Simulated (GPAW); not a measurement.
Runs of GPAW 26.7.0 on CuPd. Symmetry: Cmmm, No. 65, orthorhombic system. The conventional cell has a = 3.035 Å, b = 4.394 Å, c = 4.188 Å, α = 90.00°, β = 90.00°, γ = 90.00°. Pd (site symmetry mmm) has 4 Cu at 2.59 Å and 4 Pd at 2.67 Å as nearest neighbours. Cu (site symmetry mmm) is surrounded by 4 Pd at 2.59 Å and 4 Cu at 2.67 Å. The cell comes from a database or a generator and needn't be the stable form of this composition.

| level | gap on the mesh (eV) | pressure (GPa) | relaxed volume (Å³/atom) |
| --- | --- | --- | --- |
| PBEsol+D3(BJ)+ATM | none | -0.1 | (a) |
| PBEsol+D4 | none | 0.1 | (b) |
| PBEsol+D3(BJ) | none | 0.0 | 12.84 |
| PBEsol | none | 0.0 | 13.33 |
| PBEsol+D3 | none | 0.1 | 12.91 |

Alike in all rows: task relaxation of cell and atoms; potentials or basis PAW data sets generated in the run's folder for this functional, pw; no spin polarisation; cell relaxed; k mesh 8 × 8 × 5; cutoff (eV) 600; smearing fermi-dirac 0.05 eV.

**Question.** Estimate the missing entries.

**Answer.** (a) 12.99; (b) 13.09.

Caveats: with these Cu and Au data sets, volumes or pressures lay over 1.5 % or 2 GPa off other programs in two to four cells of ten; the real-space grid changes only in steps as the cell moves; pairwise dispersion overbinds metals, which lowers pressure and volume (some runs).

A k mesh can miss the band edges, and the runs leave out spin-orbit coupling on Pd.

A gap of «none» marks a metal or a gap under the smearing width.

Cost: 5 timed runs behind this (inputs of 2 atoms) took 4.5 to 5 min of wall time each (median 4.5 min), on one thread of Arm Neoverse V2. Of these: PBEsol+D3 cell relaxation, 4.5 min; PBEsol cell relaxation, 4.5 min; PBEsol+D3(BJ) cell relaxation, 4.7 min; PBEsol+D4 cell relaxation, 5 min. Each time covers all that its run computed. The hosts were shared, so the times are rough.
